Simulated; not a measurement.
## AgI (Iodargyrite) under changes of volume

One of the cells (34.302 Å³/atom); the others are scaled copies at fixed shape and fractional positions:

```
I Ag
1.0
     4.59000    0.00000    0.00000
    -2.29500    3.97506    0.00000
     0.00000    0.00000    7.52000
I Ag
2 2
Direct
  0.33333 0.66667 0.50000
  0.66667 0.33333 0.00000
  0.33333 0.66667 0.13000
  0.66667 0.33333 0.63000
```

- Program: an electronic-structure code
- Functional: PBEsol
- Potentials or basis: built-in PAW
- Cutoff: 420 eV (not typed: the program's choice for these potentials)
- k mesh: 7 × 7 × 4
- Occupations: fermi-dirac, width 0.05 eV
- Spin: no spin polarisation

| volume (Å³/atom) | energy over the lowest point (meV/atom) | pressure (GPa) | largest force (eV/Å) |
| --- | --- | --- | --- |
| 32.243 | ? | ? | ? |
| 32.929 | 1.28 | 0.7 | 0.094 |
| 33.616 | 0.00 | -0.1 | 0.086 |
| 34.302 | 1.67 | -0.7 | 0.079 |
| 34.988 | 5.93 | -1.3 | 0.073 |
| 35.674 | 12.46 | -1.8 | 0.067 |
| 36.360 | 20.98 | -2.2 | 0.061 |

Q: What does the run at 32.243 Å³/atom give?

A: Energy over the lowest point 5.93 meV/atom; pressure 1.5 GPa; largest force 0.101 eV/Å.

Worked out: A Birch-Murnaghan fit of order 3 (a polynomial in V^(-2/3)) to the other rows has its minimum at 33.56 Å³/atom with B0 = V·E''(V) = 34 GPa and B' = 5.4 at fixed shape and positions, which overstates the stiffness. It gives 5.92 meV/atom at 32.243 Å³/atom, against the run's 5.93, and -dE/dV = 1.5 GPa, against 1.5.

Energies are extrapolated to zero smearing.

Caveats: the PAW data sets come from PBE, with cores solved anew for the run's functional, which leaves a small shift of forces and pressure.

Time and hardware: 7 timed runs behind this (PBEsol single point; inputs of 4 atoms) needed 5.5 to 9 s of wall time each (median 6.8 s), on 2 threads of Intel Xeon at 2.7 GHz. Launch command: `dft run input.yaml --threads 2 --pin off --max-ram 5632MiB --backend cpu --events-out ev --progress --plain --runs-dir out`. The hosts were shared, and the program was a development build.
